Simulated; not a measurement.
Input of a run:

The input input.yaml:

```yaml
crystal:
  lattice:
    - [3.9754087609, 0.0, 0.0]
    - [1.986098734, 3.4440312671, 0.0]
    - [0.0164400351, 0.028333768, 9.864078364]
  atoms:
    - { symbol: In, position: [0.66684806, 0.66583123, 0.1896293] }
    - { symbol: In, position: [0.33315194, 0.33416877, 0.8103707] }
    - { symbol: Se, position: [0.6665612, 0.66881569, 0.67634528] }
    - { symbol: Se, position: [0.3334388, 0.33118431, 0.32365472] }
    - { symbol: Se, position: [0.0, 0.0, 0.0] }
hamiltonian:
  xc: lda
  pseudopotentials: { kind: paw }
kpoints:
  mp_grid: { grid: [8, 8, 3] }
  band_path:
    path:
      - [[0.0, 0.0, 0.5], [0.0, 0.0, 0.0], [0.5, 0.0, 0.0]]
      - [[0.5, 0.0, 0.5], [0.0, 0.0, 0.0], [0.0, 0.5, 0.0]]
      - [[0.0, 0.5, 0.5], [0.0, 0.0, 0.0], [0.5, 0.5, 0.0]]
      - [[0.5, 0.5, 0.5], [0.0, 0.0, 0.0]]
    npoints: 14
scf:
  occupations: { method: fermi_dirac, width: 0.05 }
  n_extra_bands: 12
output:
  forces: true
  stress: true
  eigenvalues: true
  fatbands: true
```

Potentials or basis: built-in PAW.

Launch:

```console
$ dft run input.yaml --threads 2 --pin off --max-ram 5632MiB --backend cpu --events-out ev --progress --plain --runs-dir out
```

Problem. Predict the pressure.

Solution. -2.7 GPa.

Problem. Estimate the band gap on the k mesh.

Solution. None (metal or under the smearing width).

Problem. What does it give for the largest force?

Solution. 0.136 eV/Å.

Stress tensor (GPa, compression positive):
```
-2.82  0.01  0.00
 0.01 -2.82  0.00
 0.00  0.00 -2.53
```

Caveat: spin-orbit coupling is left out, which moves the levels of the heavy elements; the PAW data sets come from PBE, with cores solved anew for the run's functional, which leaves a small shift of forces and pressure.
